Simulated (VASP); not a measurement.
Here is a VASP 6.6.1 calculation.

File run.py:

```python
from ase.calculators.vasp import Vasp
from ase.filters import FrechetCellFilter
from ase.optimize import LBFGS
from ase.spacegroup import crystal

atoms = crystal(
    ['Pb', 'Ti', 'O'],
    basis=[[0.0, 0.0, 0.0], [0.5, 0.5, 0.5], [0.0, 0.5, 0.5]],
    spacegroup=221,
    setting=1,
    cellpar=[3.6845387, 3.6845387, 3.6845387, 90.0, 90.0, 90.0],
    primitive_cell=True,
)
atoms.set_initial_magnetic_moments([0.0, 1.0, 0.0, 0.0, 0.0])
calc = Vasp(
    directory='calc',
    xc='revpbe',
    pp='PBE',
    setups='minimal',
    pp_version='54',
    prec='Accurate',
    encut=580,
    ediff=1e-06,
    ismear=0,
    sigma=0.1,
    lreal=False,
    lasph=True,
    nelm=60,
    algo='Normal',
    isif=2,
    lwave=False,
    lcharg=False,
    ispin=2,
    lorbit=11,
    nupdown=1,
    lmaxmix=4,
    kpts=[7, 7, 7],
    gamma=True,
)
atoms.calc = calc
opt = LBFGS(FrechetCellFilter(atoms), trajectory='relax.traj')
converged = opt.run(fmax=0.01, steps=40)
print('converged:', converged)

print('energy (eV):', atoms.get_potential_energy())
print('free energy (eV):', atoms.get_potential_energy(force_consistent=True))
print('forces (eV/A):')
print(atoms.get_forces())
print('stress (eV/A^3, Voigt):', atoms.get_stress())
print('Fermi level (eV):', calc.get_fermi_level())
print('moment (muB):', atoms.get_magnetic_moment())
print('site moments (muB):', atoms.get_magnetic_moments())
print('cell (A, degrees):', atoms.cell.cellpar())
print('volume (A^3):', atoms.get_volume())
print('scaled positions:')
print(atoms.get_scaled_positions())
```

Potentials or basis: VASP PAW PBE potentials, release 54 (Pb, Ti, O).

Run with:

```bash
$ python run.py
```

(1) Predict the space group after relaxing (to 0.05 Å).

(2) Predict the relaxed cell.

(3) Predict the relaxed volume.

Answers

(1) Pm-3m (No. 221).

(2) a = 4.017 Å, b = 4.017 Å, c = 4.017 Å, α = 90.00°, β = 90.00°, γ = 90.00°.

(3) 12.96 Å³/atom.

Caveat: the PAW data sets were made with another functional, which shifts forces and pressure a little; the total moment is fixed, so each spin has its own Fermi level.

Run time: the revPBE cell relaxation behind this (5 atoms in its input) needed 2.8 min of wall time on one MPI rank of AMD EPYC 9R45 (Zen 5). The host was shared with other jobs, which can slow a run.
